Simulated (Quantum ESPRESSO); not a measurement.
The system is MgBr2.

```
Br Mg
1.0
     3.81000    0.00000    0.00000
    -1.90500    3.29956    0.00000
     0.00000    0.00000    6.26000
Br Mg
2 1
Cartesian
  1.9050 1.0999 4.6950
  0.0000 2.1997 1.5650
  0.0000 0.0000 0.0000
```

Base run:

- Program: Quantum ESPRESSO 7.5
- Functional: LDA
- Potentials or basis: GBRV 1.5 LDA
- Cutoff: 612 eV
- Density cutoff: 4898 eV
- k mesh: 8 × 8 × 5
- Occupations: fermi-dirac, width 0.05 eV
- Spin: no spin polarisation

Its results: band gap on the k mesh 3.93 eV, direct; pressure -2.7 GPa; largest force 0.489 eV/Å.

**Question.** The run is repeated on the same cell with these changes: functional from LDA to PBE; potentials or basis from GBRV 1.5 LDA to SSSP 1.3 efficiency PBE; cutoff from 612 eV to 748 eV; density cutoff from 4898 eV to 5987 eV; valence electrons from 24 to 16. What comes out?

**Answer.** Band gap on the k mesh 4.26 eV, direct; pressure 0.7 GPa; largest force 0.364 eV/Å.

Caveats: the cell's inner coordinates are idealised or old, which leaves forces on the atoms; this functional lacks dispersion, which binds the layers, so the pressure and a relaxed spacing across them are unreliable (some runs).

Wall time of the runs with 3 atoms in the input: LDA band structure, 66 s; PBE band structure, 90 s. They ran on 2 MPI ranks of AMD EPYC 7R43 (Zen 3). Each time covers all that its run computed. The hosts were shared with other jobs, which can slow a run.
